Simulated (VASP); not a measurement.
A calculation with VASP 6.6.1 of CuCl2 (ASE script, structure typed inline):

Contents of run.py:

```python
from ase import Atoms
from ase.calculators.vasp import Vasp
from ase.dft.bandgap import bandgap

atoms = Atoms(
    ['Cu', 'Cl', 'Cl'],
    cell=[[-2.254859, 2.254859, 6.859903], [2.254859, -2.254859, 6.859903], [2.254859, 2.254859, -6.859903]],
    scaled_positions=[[0.0, 0.0, 0.0], [0.0, 0.5, 0.5], [0.5, 0.0, 0.5]],
    pbc=True,
)
calc = Vasp(
    directory='calc',
    xc='pbe',
    pp='PBE',
    setups='recommended',
    prec='Accurate',
    encut=520,
    ediff=1e-07,
    ismear=0,
    sigma=0.05,
    lreal=False,
    lasph=True,
    nelm=80,
    algo='Normal',
    isif=2,
    lwave=False,
    lcharg=True,
    lelf=True,
    lvhar=True,
    kpts=[8, 8, 8],
    gamma=True,
    nbands=20,
)
atoms.calc = calc

print('energy (eV):', atoms.get_potential_energy())
print('free energy (eV):', atoms.get_potential_energy(force_consistent=True))
print('forces (eV/A):')
print(atoms.get_forces())
print('stress (eV/A^3, Voigt):', atoms.get_stress())
print('Fermi level (eV):', calc.get_fermi_level())
gap, top, bottom = bandgap(calc)
print('band gap (eV):', gap, 'from (spin, k, band)', top, 'to', bottom)
```

Potentials or basis: VASP PAW PBE potentials, release 64 (Cu, Cl).

The run is started by

```bash
$ python run.py
```

Measurements of this composition are mostly on another form, of space group No. 12.

**Question.** Write the same calculation in another form: native input, structure from a POSCAR.

**Answer.** As run:

The input INCAR:

```
SYSTEM = CuCl2
PREC = Accurate ; ENCUT = 520
EDIFF = 1E-6 ; ISMEAR = 0
SIGMA = 0.05 ; LREAL = .FALSE.
LASPH = .TRUE. ; NELM = 80
ALGO = Fast ; ISIF = 2
LWAVE = .FALSE. ; LCHARG = .FALSE.
GGA = PE ; NBANDS = 20
```

Contents of KPOINTS:

```
Automatic mesh
0
G
  8 8 8
  0 0 0
```

POSCAR

```
CuCl2
7.5649
   -0.298068579889      0.298068579889      0.906806831551
    0.298068579889     -0.298068579889      0.906806831551
    0.298068579889      0.298068579889     -0.906806831551
Cu Cl
1 2
Direct
    0.0000000000      0.0000000000      0.0000000000
    0.0000000000      0.5000000000      0.5000000000
    0.5000000000      0.0000000000      0.5000000000
```

Potentials or basis: VASP PAW PBE potentials, release 64 (Cu, Cl).

Command:

```console
$ cat potpaw_PBE.64/Cu/POTCAR potpaw_PBE.64/Cl/POTCAR > POTCAR
$ mpirun -np 1 vasp_std > vasp.out
```

Both were run:

|  | ASE script, structure typed inline | native input, structure from a POSCAR |
| --- | --- | --- |
| Pressure | 0.3 GPa | 0.3 GPa |
| Band gap on the k mesh | none (metal or under the smearing width) | none (metal or under the smearing width) |

Keys that steer only the numerical path or the files written may differ.

Caveat: an odd number of electrons without spin polarisation forces a metal; a magnetic or distorted state may lie lower; the run has no spin polarisation; semilocal functionals often make such compounds metallic where correlation or magnetic order opens a gap, which also shifts bond lengths.

Cost: of two timed runs behind this (PBE single point; inputs of 3 atoms), the shorter needed 5.3 min of wall time and the longer 5.6 min, on one MPI rank of AMD EPYC 9R14 (Zen 4). The hosts were shared with other jobs.
